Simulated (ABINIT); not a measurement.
## SiO2 in ABINIT: convergence with pawecutdg

Crystal: SiO2.

```
CELL_PARAMETERS angstrom
8.27706 0.00000 0.00000
0.00000 4.40434 2.48102
0.00000 -4.40434 2.48102
ATOMIC_POSITIONS crystal
Si 0.06267 0.65976 0.33133
Si 0.56267 0.33133 0.65976
Si 0.43733 0.65976 0.33133
Si 0.93733 0.33133 0.65976
O 0.95668 0.96807 0.53467
O 0.50000 0.39658 0.39658
O 0.04332 0.53467 0.96807
O 0.75000 0.42639 0.73877
O 0.45668 0.53467 0.96807
O 0.25000 0.73877 0.42639
O 0.54332 0.96807 0.53467
O 0.00000 0.39658 0.39658
```

The cell comes from a database or a generator and needn't be the stable form of this composition.

```yaml
Program: ABINIT 10.8.3 (patched build)
Task: single point
Functional: BLYP
Potentials_or_basis: JTH PAW PBE v2.0
Cutoff: 626 eV
k_mesh: 3 × 4 × 4
Occupations: methfessel-paxton, width 0.1 eV
Spin: no spin polarisation
```

These are the settings of the first run; the series varies pawecutdg, with any setting tied to it.

Hardware: 4 MPI ranks on Arm Neoverse V2 (shared host).

| pawecutdg | energy less the tightest run (meV/atom) | pressure (GPa) | largest force (eV/Å) | gap on the mesh (eV) | SCF cycles | CPU time (s) |
| --- | --- | --- | --- | --- | --- | --- |
| 23.7 | -0.63 | 4.64 | 0.237 | 5.789 | 19 | 320 |
| 27.6 | -0.66 | 4.71 | 0.217 | 5.790 | 24 | 400 |
| 34.5 | -0.48 | 4.63 | 0.212 | 5.791 | 25 | 410 |
| 41.4 | 0.02 | 4.66 | 0.213 | 5.794 | 26 | 430 |
| 50.6 | -0.07 | 4.67 | 0.210 | 5.794 | 26 | 440 |
| 62.1 | -0.05 | 4.66 | 0.212 | 5.794 | 26 | 450 |
| 75.9 | 0.00 | 4.65 | 0.212 | 5.794 | 29 | 500 |

Against the tightest run, the energy stays within 1 meV/atom from 23.7 on; the pressure stays within 0.1 GPa from 23.7 on; the largest force stays within 0.005 eV/Å from 34.5 on; the gap on the mesh stays within 0.01 eV from 23.7 on. The tightest run that finished is the yardstick and may itself not be fully converged.

Caveat, for the tightest run too: the PAW data sets were made with another functional, which shifts forces and pressure a little; an odd mesh through Γ misses points on the zone boundary, where band edges often lie; the atomic spheres overlap.
